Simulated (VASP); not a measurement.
# CsH (Fm-3m) in VASP: single point with PBE

Aim: the single point of CsH with PBE.

Program: VASP 6.6.1. These are calculated values, not measurements. Logs are shortened: lines on timing, memory, paths and dates and some standing lists are left out, and cuts for length are marked.

## Step 1: The crystal as given

It takes space group Fm-3m (No. 225, cubic). The conventional cell has a = 6.471 Å, b = 6.471 Å, c = 6.471 Å, α = 90.00°, β = 90.00°, γ = 90.00°. Around Cs (site symmetry m-3m) lie 6 H at 3.24 Å. H (site symmetry m-3m) is surrounded by 6 Cs at 3.24 Å.

## Step 2: Single point, PBE

Contents of INCAR:

```
SYSTEM = CsH
ALGO = Normal ; EDIFF = 1E-6
ENCUT = 520 ; GGA = PE
ISIF = 2 ; ISMEAR = -1
LASPH = .True. ; LCHARG = .False.
LREAL = .False. ; LWAVE = .False.
NBANDS = 12 ; NELM = 80
PREC = Accurate ; SIGMA = 0.1
```

Contents of KPOINTS:

```
k-points
0
Gamma
  7 7 7
  0 0 0
```

Contents of POSCAR:

```
CsH
1.0
    0.0000000000      3.2353030000      3.2353030000
    3.2353030000      0.0000000000      3.2353030000
    3.2353030000      3.2353030000      0.0000000000
Cs H
1 1
Direct
    0.0000000000      0.0000000000      0.0000000000
    0.5000000000      0.5000000000      0.5000000000
```

Potentials or basis: VASP PAW PBE potentials, release 64 (Cs_sv, H).

On the command line:

```
$ cat potpaw_PBE.64/Cs_sv/POTCAR potpaw_PBE.64/H/POTCAR > POTCAR
$ mpirun -np 1 vasp_std > vasp.out
```

OUTCAR:

```text
SYSTEM = CsH
   EDIFF = 1E-6
   ENCUT = 520
   GGA = PE
   ISIF = 2
   ISMEAR = -1
   LASPH = .True.
   LREAL = .False.
   NELM = 80
   PREC = Accurate

 ion  position               nearest neighbor table
   1  0.000  0.000  0.000-
   2  0.500  0.500  0.500-

  LATTYP: Found a face centered cubic cell.
 ALAT       =     6.4706060000

  Lattice vectors:

 A1 = (   0.0000000000,   3.2353030000,   3.2353030000)
 A2 = (   3.2353030000,   0.0000000000,   3.2353030000)
 A3 = (   3.2353030000,   3.2353030000,   0.0000000000)

Analysis of symmetry for initial positions (statically):
=====================================================================
 Subroutine PRICEL returns:
 Original cell was already a primitive cell.

 Routine SETGRP: Setting up the symmetry group for a
 face centered cubic supercell.

 Subroutine GETGRP returns: Found 48 space group operations
 (whereof 48 operations were pure point group operations)
 out of a pool of 48 trial point group operations.

The static configuration has the point symmetry O_h .

Analysis of symmetry for dynamics (positions and initial velocities):
=====================================================================
 Subroutine PRICEL returns:
 Original cell was already a primitive cell.

 Routine SETGRP: Setting up the symmetry group for a
 face centered cubic supercell.

 Subroutine GETGRP returns: Found 48 space group operations
 (whereof 48 operations were pure point group operations)
 out of a pool of 48 trial point group operations.

The dynamic configuration has the point symmetry O_h .

 Subroutine INISYM returns: Found 48 space group operations
 (whereof 48 operations are pure point group operations),
 and found     1 'primitive' translations

----------------------------------------------------------------------------------------

                                     Primitive cell

  volume of cell :      67.7290

  direct lattice vectors                    reciprocal lattice vectors
     0.000000000  3.235303000  3.235303000    -0.154545030  0.154545030  0.154545030
     3.235303000  0.000000000  3.235303000     0.154545030 -0.154545030  0.154545030
     3.235303000  3.235303000  0.000000000     0.154545030  0.154545030 -0.154545030

  length of vectors
     4.575409381  4.575409381  4.575409381     0.267679844  0.267679844  0.267679844

  position of ions in fractional coordinates (direct lattice)
     0.000000000  0.000000000  0.000000000
     0.500000000  0.500000000  0.500000000

  ion indices of the primitive-cell ions
   primitive index   ion index
                 1           1
                 2           2

----------------------------------------------------------------------------------------

 KPOINTS: k-points

Automatic generation of k-mesh.
 Grid dimensions read from file:
 generate k-points for:    7    7    7

 Generating k-lattice:

  Cartesian coordinates                     Fractional coordinates (reciprocal lattice)
    -0.022077861  0.022077861  0.022077861     0.142857143  0.000000000  0.000000000
     0.022077861 -0.022077861  0.022077861     0.000000000  0.142857143  0.000000000
     0.022077861  0.022077861 -0.022077861     0.000000000  0.000000000  0.142857143

  Length of vectors
     0.038239978  0.038239978  0.038239978

  Shift w.r.t. Gamma in fractional coordinates (k-lattice)
     0.000000000  0.000000000  0.000000000

 Subroutine IBZKPT returns following result:
 ===========================================

 Found     20 irreducible k-points:

 Following reciprocal coordinates:
            Coordinates               Weight
  0.000000  0.000000  0.000000      1.000000
  0.142857  0.000000  0.000000      8.000000
  0.285714  0.000000  0.000000      8.000000
  0.428571  0.000000  0.000000      8.000000
  0.142857  0.142857  0.000000      6.000000
  0.285714  0.142857  0.000000     24.000000
[... 12 lines left out ...]
 -0.428571  0.428571  0.142857     24.000000
 -0.285714  0.428571  0.142857     24.000000
   k-points           NKPTS =     20   k-points in BZ     NKDIM =     20   number of bands    NBANDS=     12
   number of dos      NEDOS =    301   number of ions     NIONS =      2
   total plane-waves  NPLWV =  46656
   dimension x,y,z NGX =    36 NGY =   36 NGZ =   36
   dimension x,y,z NGXF=    72 NGYF=   72 NGZF=   72
   ions per type =               1   1
   NGX,Y,Z   is equivalent  to a cutoff of  13.08, 13.08, 13.08 a.u.
   NGXF,Y,Z  is equivalent  to a cutoff of  26.16, 26.16, 26.16 a.u.
 SYSTEM =  CsH
   PREC   = accura    normal or accurate (medium, high low for compatibility)
   ISTART =      0    job   : 0-new  1-cont  2-samecut
   ICHARG =      2    charge: 1-file 2-atom 10-const
   ISPIN  =      1    spin polarized calculation?
   LNONCOLLINEAR =      F non collinear calculations
   LSORBIT =      F    spin-orbit coupling
   LASPH  =      T    aspherical Exc in radial PAW
   ENCUT  =  520.0 eV  38.22 Ry    6.18 a.u.   8.51  8.51  8.51*2*pi/ulx,y,z
   NELM   =     80;   NELMIN=  2; NELMDL= -5     # of ELM steps
   EDIFF  = 0.1E-05   stopping-criterion for ELM
   LREAL  =      F    real-space projection
   EDIFFG = 0.1E-04   stopping-criterion for IOM
   NSW    =      0    number of steps for IOM
   IBRION =     -1    ionic relax: 0-MD 1-quasi-New 2-CG
   NFREE  =      0    steps in history (QN), initial steepest desc. (CG)
   ISIF   =      2    stress and relaxation
   ISYM   =      2    0-nonsym 1-usesym 2-fastsym
   POTIM  = 0.5000    time-step for ionic-motion
   TEBEG  =    0.0;   TEEND  =   0.0 temperature during run
   PSTRESS=    0.0 pullay stress
   NELECT =      10.0000    total number of electrons
   NUPDOWN=      -1.0000    fix difference up-down
   EMIN   =  10.00;   EMAX   =-10.00  energy-range for DOS
   EFERMI =   0.00;   METHOD = LEGACY
   ISMEAR =    -1;   SIGMA  =   0.10  broadening in eV -4-tet -1-fermi 0-gaus
   EFERMI_NEDOS =   21; number of points for ismear=-14 and -15
   IALGO  =     38    algorithm
   IMIX   =      4    mixing-type and parameters
     AMIX     =   0.40;   BMIX     =  1.00
     AMIX_MAG =   1.60;   BMIX_MAG =  1.00
  volume/ion in A,a.u.               =      33.86       228.53
  Fermi-wavevector in a.u.,A,eV,Ry     =   0.865266  1.635117 10.186492  0.748686
  Thomas-Fermi vector in A             =   1.983485
   LORBIT       =      0    0 simple, 1 ext, 2 COOP (PROOUT), +10 PAW based schemes
   GGA     = PE    functional components
   LHFCALC =     F    Hartree Fock is set to
   AEXX    =    0.0000 exact exchange contribution
   IVDW    =     0    specifies the selected vdW correction
   LEPSILON=     F    determine dielectric tensor
   LRPA    =     F    only Hartree local field effects (RPA)
 non-spin polarized calculation
  energy-cutoff  :      520.00
  volume of cell :       67.73
 maximum number of plane-waves:      1841
 NGX is ok and might be reduce to    36
   NGX = 17   NGY = 17   NGZ = 17

 number of electron      10.0000001 magnetization

 Free energy of the ion-electron system (eV)
  ---------------------------------------------------
  ext. energy  EPLUGINS =         0.00000000
  ---------------------------------------------------
  free energy    TOTEN  =        -4.55144293 eV

  energy without entropy =       -4.55144228  energy(sigma->0) =       -4.55144261

 E-fermi :   1.1473     XC(G=0):  -7.0466

 val. band max:       -0.1926719241   @ k =   0.4286   0.0000   0.0000
 cond. band min:       2.4046160458   @ k =   0.4286   0.0000   0.0000
 fundamental gap:      2.5972879699
 Fermi energy:         1.1473407174

 k-point     1 :       0.0000    0.0000    0.0000
  band No.  band energies     occupation
      1     -21.5173      2.00000
      2      -8.0220      2.00000
      3      -8.0220      2.00000
      4      -8.0220      2.00000
      5      -1.7023      2.00000
      6       5.1310      0.00000
      7       5.1310      0.00000
      8       5.1310      0.00000
      9       5.6303      0.00000
     10       6.8044      0.00000
     11       6.8044      0.00000
     12       8.8821      0.00000

 k-point     2 :       0.1429    0.0000    0.0000
  band No.  band energies     occupation
      1     -21.5054      2.00000
      2      -8.1753      2.00000
      3      -8.0377      2.00000
      4      -8.0377      2.00000
      5      -1.4222      2.00000
      6       4.4943      0.00000
      7       5.2570      0.00000
      8       5.2570      0.00000
      9       5.5277      0.00000
     10       6.4661      0.00000
     11       6.4661      0.00000
     12       9.6510      0.00000

 k-point     3 :       0.2857    0.0000    0.0000
  band No.  band energies     occupation
      1     -21.4784      2.00000
      2      -8.4889      2.00000
      3      -8.0724      2.00000
      4      -8.0724      2.00000
      5      -0.7804      2.00000
      6       3.2790      0.00000
      7       5.0715      0.00000
      8       5.0715      0.00000
      9       5.9297      0.00000
     10       6.7842      0.00000
     11       6.7842      0.00000
     12      11.2972      0.00000
[... 226 lines left out ...]
 k-point    19 :      -0.4286    0.4286    0.1429
  band No.  band energies     occupation
      1     -21.4361      2.00000
      2      -8.5739      2.00000
      3      -8.3228      2.00000
      4      -8.2561      2.00000
      5      -0.8509      2.00000
      6       3.5586      0.00000
      7       4.5224      0.00000
      8       5.8982      0.00000
      9       7.6390      0.00000
     10       7.8630      0.00000
     11       8.5801      0.00000
     12       9.3885      0.00000

 k-point    20 :      -0.2857    0.4286    0.1429
  band No.  band energies     occupation
      1     -21.4342      2.00000
      2      -8.4845      2.00000
      3      -8.4616      2.00000
      4      -8.2443      2.00000
      5      -0.7023      2.00000
      6       3.7105      0.00000
      7       4.3527      0.00000
      8       5.4117      0.00000
      9       7.5141      0.00000
     10       7.9335      0.00000
     11       8.3860      0.00000
     12       9.5140      0.00000

------------------------ aborting loop because EDIFF is reached ----------------------------------------

  FORCE on cell =-STRESS in cart. coord.  units (eV):
  Direction    XX          YY          ZZ          XY          YZ          ZX
  --------------------------------------------------------------------------------------
  -------------------------------------------------------------------------------------
  Total       -0.0575464     -0.0575464     -0.0575464      0.0000000      0.0000000      0.0000000
  in kB       -1.3613006     -1.3613006     -1.3613006      0.0000000      0.0000000      0.0000000
  external PRESSURE =      -1.3613006 kB  Pullay stress =       0.0000000 kB

 VOLUME and BASIS-vectors are now :
 -----------------------------------------------------------------------------
  energy-cutoff  :      520.00
  volume of cell :       67.73
      direct lattice vectors                 reciprocal lattice vectors
     0.000000000  3.235303000  3.235303000    -0.154545030  0.154545030  0.154545030
     3.235303000  0.000000000  3.235303000     0.154545030 -0.154545030  0.154545030
     3.235303000  3.235303000  0.000000000     0.154545030  0.154545030 -0.154545030

 POSITION                                       TOTAL-FORCE (eV/Angst)
 -----------------------------------------------------------------------------------
      0.00000      0.00000      0.00000        -0.000000     -0.000000      0.000000
      3.23530      3.23530      3.23530         0.000000      0.000000      0.000000
 -----------------------------------------------------------------------------------
    total drift:                               -0.000000      0.000000      0.000000

  FREE ENERGIE OF THE ION-ELECTRON SYSTEM (eV)
  ---------------------------------------------------
  free  energy   TOTEN  =        -4.5514429342 eV

  energy  without entropy=       -4.5514422809  energy(sigma->0) =       -4.55144261
```

It took 37 s on 1 thread of Intel Xeon Platinum 8375C at 2.90GHz (Ice Lake), shared host; peak memory 0.2 GiB.

Results:

- Free energy: -4.5514 eV
- Pressure: -0.1 GPa
- Band gap on the k mesh: 2.60 eV, direct

Levels at points of the mesh, in eV from the valence-band top:
| k point | band 3 | band 4 | band 5 | band 6 | band 7 | band 8 |
| --- | --- | --- | --- | --- | --- | --- |
| (0.00, 0.00, 0.00) | -7.83 | -7.83 | -1.51 | 5.32 | 5.32 | 5.32 |

Caveat: spin-orbit coupling is left out, which moves the levels of the heavy elements; an odd mesh through Γ misses points on the zone boundary, where band edges often lie.
